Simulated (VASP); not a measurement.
**VASP 6.6.1 run: AlGaN2**

INCAR

```
NELM = 120
PREC = Accurate
LREAL = .FALSE.
SIGMA = 0.02
ENCUT = 520
IVDW = 12
LASPH = .TRUE.
LCHARG = .FALSE.
EDIFF = 1E-7
GGA = PE
LWAVE = .FALSE.
ISMEAR = -1
ISIF = 2
NBANDS = 21
IBRION = -1
NSW = 0
```

KPOINTS

```
KPOINTS created by Atomic Simulation Environment
0
Gamma
8 8 6
0 0 0
```

POSCAR

```
Al Ga N
 1.0000000000000000
     3.1864878604000002    0.0000000000000000    0.0000000000000000
     0.0000000000000000    3.1864878604000002    0.0000000000000000
     0.0000000000000000    0.0000000000000000    4.4903888321999998
 Al  Ga  N
   1   1   2
Cartesian
  1.5932439302000001  1.5932439302000001  2.2451944161000004
  0.0000000000000000  0.0000000000000000  0.0000000000000000
  1.5932439302000001  0.0000000000000000  3.3188139051004417
  0.0000000000000000  1.5932439302000001  1.1715749270995590
```

The recommended PBE PAW datasets give the neutral cell 26 valence electrons.

Command

```
mpirun -np 1 vasp_std
```

Predict the outcome of this run.

It converged. Results: gap between bands v and c on the k mesh 2.53 eV; least direct gap on the k mesh 2.53 eV; pressure -6.8 GPa; largest force 0.11 eV/Å. Band v is the last that the valence electrons fill when counted band by band, and c is the next.

OSZICAR

```
N       E                     dE             d eps       ncg     rms          rms(c)
DAV:   1     0.176807596053E+03    0.17681E+03   -0.12887E+04  2760   0.178E+03
DAV:   2    -0.922484456813E+01   -0.18603E+03   -0.17415E+03  2769   0.412E+02
DAV:   3    -0.307039865909E+02   -0.21479E+02   -0.21211E+02  2963   0.110E+02
DAV:   4    -0.313212029909E+02   -0.61722E+00   -0.61623E+00  3045   0.202E+01
DAV:   5    -0.313338106995E+02   -0.12608E-01   -0.12606E-01  2946   0.275E+00    0.114E+01
DAV:   6    -0.269418108032E+02    0.43920E+01   -0.14181E+01  3907   0.480E+01    0.378E+00
DAV:   7    -0.270006078593E+02   -0.58797E-01   -0.10481E+00  2615   0.877E+00    0.274E+00
DAV:   8    -0.270020770987E+02   -0.14692E-02   -0.19226E-01  3350   0.480E+00    0.125E+00
DAV:   9    -0.269835137520E+02    0.18563E-01   -0.48011E-02  3561   0.330E+00    0.464E-01
DAV:  10    -0.269834603811E+02    0.53371E-04   -0.70863E-03  2906   0.582E-01    0.995E-02
DAV:  11    -0.269836508733E+02   -0.19049E-03   -0.45719E-04  3508   0.267E-01    0.296E-02
DAV:  12    -0.269836630989E+02   -0.12226E-04   -0.52633E-05  3250   0.867E-02    0.161E-02
DAV:  13    -0.269836659971E+02   -0.28982E-05   -0.67226E-06  3086   0.225E-02    0.674E-03
DAV:  14    -0.269836659344E+02    0.62652E-07   -0.69463E-07  3254   0.583E-03
   1 F= -.27985171E+02 E0= -.27985171E+02  d E =-.304242E-12
```

On sound settings PBE gives a gap of 2.53 eV on its mesh and a pressure of -3.2 GPa for the intended cell.

Timing: the VASP run behind this (4 atoms in its input) took 37 s on one MPI rank of Intel Xeon Platinum 8488C. The host was shared with other jobs, which can slow a run.
